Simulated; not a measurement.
## Li$_{2}$S: zone-centre modes

Theory: DFT PBE, scalar-relativistic, plane waves, PAW. The runs took a 420 eV cutoff, a Γ-centred 6×6×4 mesh and Gaussian smearing (0.05 eV). No spin polarisation.

Reference structure (relaxed at this level; this form isn't the usual structure):

```
Li S
1.0
     3.92464    0.00000    0.00000
    -1.96232    3.39884    0.00000
     0.00000    0.00000    7.08505
Li S
4 2
Direct
  0.66667 0.33333 0.09200
  0.66667 0.33333 0.40800
  0.33333 0.66667 0.90800
  0.33333 0.66667 0.59200
  0.33333 0.66667 0.25000
  0.66667 0.33333 0.75000
```

Harmonic modes by finite displacements of 0.02 Å, without the LO–TO term.

Task: At this geometry, is the structure stable against these modes?

Result: Yes: no mode is imaginary beyond 10 cm⁻¹, and only the three translations lie near zero.

Task: List the wavenumbers in cm⁻¹.

Result: 0, 0, 0, 141, 141, 164, 164, 274, 282, 282, 299, 299, 348, 349, 349, 358, 538, 584.

Cost: 1 run of about 0.36 core-minutes, on Arm Neoverse V1 (shared hosts).